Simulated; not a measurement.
Sr3SnO:

```
Sn Sr O
1.0
     5.12000    0.00000    0.00000
     0.00000    5.12000    0.00000
     0.00000    0.00000    5.12000
Sn Sr O
1 3 1
Direct
  0.00000 0.00000 0.00000
  0.50000 0.50000 0.00000
  0.50000 0.00000 0.50000
  0.00000 0.50000 0.50000
  0.50000 0.50000 0.50000
```

Base run:

- Program: an electronic-structure code
- Functional: PBE
- Potentials or basis: built-in PAW
- Cutoff: 420 eV (not typed: the program's choice for these potentials)
- k mesh: 4 × 4 × 4
- Occupations: fermi-dirac, width 0.05 eV
- Spin: spin-orbit coupling, no magnetisation

Its results: pressure 1.4 GPa.

The run is repeated on the same cell with these changes: functional from PBE to LDA. What comes out?

Pressure -2.8 GPa.

LDA binds more tightly than PBE, so the same cell stands under less pressure.

Caveats: the PAW data sets come from PBE, with cores solved anew for the run's functional, which leaves a small shift of forces and pressure (some runs).

Of two timed runs behind this (inputs of 5 atoms), the shorter needed 2.5 min of wall time and the longer 2.6 min, on 2 threads of Intel Xeon at 2.5 GHz (Skylake/Cascade Lake). The hosts were shared, so the times are rough. The program was a development build.
